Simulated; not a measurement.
What does the program print for the nuclei with this input?

The cell is a computed structure from the Materials Project (it need not be an observed phase), atoms as given.

```yaml
crystal:
  lattice:
    - [5.9389277752, 0.0, 0.0]
    - [-2.9694638876, 5.1432623245, 0.0]
    - [0.0, 0.0, 9.620941]
  atoms:
    - { symbol: Si, position: [0.6666666667, 0.3333333333, 0.748134] }
    - { symbol: Si, position: [0.3333333333, 0.6666666667, 0.248134] }
    - { symbol: H, position: [0.905385005, 0.81077001, 0.046413] }
    - { symbol: H, position: [0.572219, 0.427781, 0.404715] }
    - { symbol: H, position: [0.0, 0.0, 0.688259] }
    - { symbol: H, position: [0.0, 0.0, 0.188259] }
    - { symbol: H, position: [0.18922999, 0.094614995, 0.046413] }
    - { symbol: H, position: [0.6666666667, 0.3333333333, 0.262897] }
    - { symbol: H, position: [0.855562, 0.427781, 0.404715] }
    - { symbol: H, position: [0.094614995, 0.905385005, 0.546413] }
    - { symbol: H, position: [0.572219, 0.144438, 0.404715] }
    - { symbol: H, position: [0.427781, 0.855562, 0.904715] }
    - { symbol: H, position: [0.905385005, 0.094614995, 0.046413] }
    - { symbol: H, position: [0.81077001, 0.905385005, 0.546413] }
    - { symbol: H, position: [0.144438, 0.572219, 0.904715] }
    - { symbol: H, position: [0.3333333333, 0.6666666667, 0.762897] }
    - { symbol: H, position: [0.427781, 0.572219, 0.904715] }
    - { symbol: H, position: [0.094614995, 0.18922999, 0.546413] }
    - { symbol: "N", position: [0.0, 0.0, 0.581266] }
    - { symbol: "N", position: [0.0, 0.0, 0.081266] }
    - { symbol: "N", position: [0.6666666667, 0.3333333333, 0.369764] }
    - { symbol: "N", position: [0.3333333333, 0.6666666667, 0.869764] }
    - { symbol: F, position: [0.803634005, 0.60726801, 0.85265] }
    - { symbol: F, position: [0.529838, 0.470162, 0.646077] }
    - { symbol: F, position: [0.940324, 0.470162, 0.646077] }
    - { symbol: F, position: [0.39273199, 0.196365995, 0.85265] }
    - { symbol: F, position: [0.529838, 0.059676, 0.646077] }
    - { symbol: F, position: [0.803634005, 0.196365995, 0.85265] }
    - { symbol: F, position: [0.196365995, 0.803634005, 0.35265] }
    - { symbol: F, position: [0.470162, 0.940324, 0.146077] }
    - { symbol: F, position: [0.60726801, 0.803634005, 0.35265] }
    - { symbol: F, position: [0.059676, 0.529838, 0.146077] }
    - { symbol: F, position: [0.470162, 0.529838, 0.146077] }
    - { symbol: F, position: [0.196365995, 0.39273199, 0.35265] }
kpoints:
  mp_grid: { grid: [5, 5, 3] }
scf:
  occupations: { method: fermi_dirac, width: 0.02 }
hamiltonian:
  xc: pbe
  pseudopotentials: { kind: paw }
output:
  forces: true
  stress: true
  populations: true
  efg:
    quadrupole_moments_barn: { H: 0.00285783, "N": 0.02044 }
    contact_densities: true
  write_density: true
  write_potential: true
  elf: true
  volumetric_format: npy
```

```sh
dft run input.yaml --threads 1 --pin off --max-ram 2560MiB --backend cpu --events-out ev --progress --plain --runs-dir out
```

Of the output, the block on the nuclei alone is shown; the set-up, the SCF iterations, energies, forces and stress are cut. One atom of each set with nearly equal values is shown.

```
--- PAW observables at the nuclei: V_zz in 10²¹ V/m², potentials from the cell's mean, atoms counted from 1 ---
  atom   1  Si V_zz =    +0.003349   η = 0.0000   by run symmetry: allowed
            electrostatic potential = -1350.703616 V   contact ρ = 12798.947158 e/Å³
  atom   3  H  V_zz =    +3.070122   η = 0.0107   by run symmetry: allowed   C_q = +0.2122 MHz
            electrostatic potential = -33.816099 V   contact ρ = 3.005253 e/Å³
  atom   4  H  V_zz =    +3.090421   η = 0.0082   by run symmetry: allowed   C_q = +0.2136 MHz
            electrostatic potential = -34.116175 V   contact ρ = 3.020405 e/Å³
  atom   5  H  V_zz =    +3.142297   η = 0.0000   by run symmetry: allowed   C_q = +0.2171 MHz
            electrostatic potential = -33.807885 V   contact ρ = 3.028218 e/Å³
  atom   8  H  V_zz =    +3.134273   η = 0.0000   by run symmetry: allowed   C_q = +0.2166 MHz
            electrostatic potential = -34.171433 V   contact ρ = 3.020710 e/Å³
  atom  19  N  V_zz =    +0.240375   η = 0.0000   by run symmetry: allowed   C_q = +0.1188 MHz
            electrostatic potential = -505.624449 V   contact ρ = 1410.670852 e/Å³
  atom  21  N  V_zz =    +0.039961   η = 0.0000   by run symmetry: allowed   C_q = +0.0197 MHz
            electrostatic potential = -506.050560 V   contact ρ = 1410.757191 e/Å³
  atom  23  F  V_zz =   +11.956916   η = 0.1017   by run symmetry: allowed
            electrostatic potential = -733.204592 V   contact ρ = 3127.040409 e/Å³
  atom  24  F  V_zz =   +11.926005   η = 0.0156   by run symmetry: allowed
            electrostatic potential = -733.340390 V   contact ρ = 3127.033537 e/Å³
```

Hardware: 1 thread of Arm Neoverse V2 (aarch64; 8 cores open to the job, memory cap 2.5 GiB, no GPU), a shared host with a load of 0.2 a core. Wall time 42 s, CPU time 42 s, peak memory 0.6 GiB.

The lattice is static: at room temperature ammonium may turn and average the couplings of its hydrogen.
